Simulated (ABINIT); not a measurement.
Here is an ABINIT 10.8.3 (patched build) calculation.

run.abi

```
# Datasets: one volume each
ndtset 7
getwfk -1
scalecart1 3*0.9795861087
scalecart2 3*0.9864848297
scalecart3 3*0.9932883884
scalecart4 3*1.0000000000
scalecart5 3*1.0066227096
scalecart6 3*1.0131594038
scalecart7 3*1.0196128224

# Pseudopotentials
pp_dirpath "./"
pseudos "Hg.LDA_PW-JTH.xml, S.LDA_PW-JTH.xml"

# Structure
acell 3*1.0
rprim
     0.0000000000     5.5290551817     5.5290551817
     5.5290551817     0.0000000000     5.5290551817
     5.5290551817     5.5290551817     0.0000000000
ntypat 2
znucl 80 16
natom 2
typat 1 2
xred
     0.0000000000     0.0000000000     0.0000000000
     0.7500000000     0.7500000000     0.7500000000

# Plane-wave basis
ecut 544.227725 eV
pawecutdg 40.0

# k points
kptopt 1
ngkpt 8 8 8
nshiftk 1
shiftk 0.0 0.0 0.0

# Exchange and correlation
ixc -1007

# Bands and occupations
nband 13
occopt 3
tsmear 0.05 eV

# SCF cycle
nstep 100
tolvrs 1.0e-9

# Output
iomode 3
prtwf 1
prtden 0
prteig 0
prtebands 0
```

Potentials or basis: JTH PAW LDA v2.0.

Run with:

```bash
$ abinit run.abi > log 2>&1
```

Question: What does it give for the pressure derivative of the bulk modulus?

Answer: 5.0 (rough: it moves with the points fitted).

Question: Estimate the bulk modulus.

Answer: 68 GPa.

Energy against volume, from the lowest point:
| volume (Å³/atom) | energy (meV/atom) |
| --- | --- |
| 23.544 | 10.93 |
| 24.045 | 3.06 |
| 24.546 | 0.00 |
| 25.047 | 1.50 |
| 25.548 | 6.86 |
| 26.049 | 15.67 |
| 26.550 | 27.48 |

Caveat: pressures at fixed basis lie under the slope of the energies. Zero-point motion and thermal expansion aren't in these numbers.

The LDA-VWN equation of state behind this (2 atoms in its input) took 2.8 min on one thread of Arm Neoverse V1. The host was shared with other jobs.
